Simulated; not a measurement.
**B6As: a single-point run**

The task is a single point on B6As that gives the gradients at the nuclei.

Method: DFT, PBE, plane-wave PAW, default files, scalar-relativistic, frozen cores.

### Step 1. The structure to begin with

The structure is trigonal, space group R-3m (No. 166). The conventional cell has a = 6.137 Å, b = 6.137 Å, c = 11.895 Å, α = 90.00°, β = 90.00°, γ = 120.00°. B (site symmetry m) is surrounded by 6 B at 1.77 to 1.90 Å. Around B (site symmetry m) lie 5 B at 1.73 to 1.81 Å. Around As (site symmetry 3m) lie 3 B at 2.00 Å.

Structure file:

```xyz
14
Lattice="3.0684 1.7716 3.9649 -3.0684 1.7716 3.9649 0.0000 -3.5431 3.9649" Properties=species:S:1:pos:R:3 pbc="T T T"
B     0.0000   -1.0969    1.4094
B    -0.9499    0.5485    1.4094
B     1.6857   -0.9732    7.5976
B     0.0000    1.9465    7.5976
B    -1.6857   -0.9732    7.5976
B     1.6857    0.9732    4.2972
B    -1.6857    0.9732    4.2972
B     0.0000   -1.9465    4.2972
B     0.9499   -0.5485   10.4854
B     0.0000    1.0969   10.4854
B    -0.9499   -0.5485   10.4854
B     0.9499    0.5485    1.4094
As    0.0000    0.0000    7.1435
As    0.0000    0.0000    4.7514
```

### Step 2. The run

File input.yaml:

```yaml
crystal:
  lattice:
    - [3.0684222178, 1.7715543934, 3.9649353976]
    - [-3.0684222178, 1.7715543934, 3.9649353976]
    - [0.0, -3.5431087869, 3.9649353976]
  atoms:
    - { symbol: B, position: [0.01528972, 0.01528972, 0.32487848] }
    - { symbol: B, position: [0.01528972, 0.32487848, 0.01528972] }
    - { symbol: B, position: [0.8218557, 0.27248649, 0.8218557] }
    - { symbol: B, position: [0.8218557, 0.8218557, 0.27248649] }
    - { symbol: B, position: [0.27248649, 0.8218557, 0.8218557] }
    - { symbol: B, position: [0.72751351, 0.1781443, 0.1781443] }
    - { symbol: B, position: [0.1781443, 0.72751351, 0.1781443] }
    - { symbol: B, position: [0.1781443, 0.1781443, 0.72751351] }
    - { symbol: B, position: [0.98471028, 0.67512152, 0.98471028] }
    - { symbol: B, position: [0.98471028, 0.98471028, 0.67512152] }
    - { symbol: B, position: [0.67512152, 0.98471028, 0.98471028] }
    - { symbol: B, position: [0.32487848, 0.01528972, 0.01528972] }
    - { symbol: As, position: [0.60055235, 0.60055235, 0.60055235] }
    - { symbol: As, position: [0.39944765, 0.39944765, 0.39944765] }
kpoints:
  mp_grid: { grid: [6, 6, 6] }
scf:
  occupations: { method: fermi_dirac, width: 2.0 }
  max_iter: 100
hamiltonian:
  xc: pbe
  pseudopotentials: { kind: paw, frozen_core: stored }
output:
  forces: true
  stress: true
  populations: true
  efg: { quadrupole_moments_barn: { B: 0.04059, As: 0.311 } }
```

On the command line:

```console
$ dft run input.yaml --threads 1 --pin off --max-ram 3072MiB --backend cpu --events-out ev --progress --plain --runs-dir out
```

What happens when this is run?

The program finished normally. It gives a pressure of 23 GPa, which is large; a structure far from rest gives such values too, whatever the setting.

In the input, scf.occupations.width is 2.0. Occupations are smeared over electronvolts, wider than many features of the bands. A Fermi-Dirac width of 2 eV is an electron temperature of 23200 K.

To check: set scf.occupations.width to 0.05.

Timing: of two timed runs behind this (inputs of 14 atoms), the shorter took 11 s of wall time and the longer 14 s, on one thread of Intel Xeon 6975P-C (Granite Rapids). The hosts were shared, and the program was a development build.
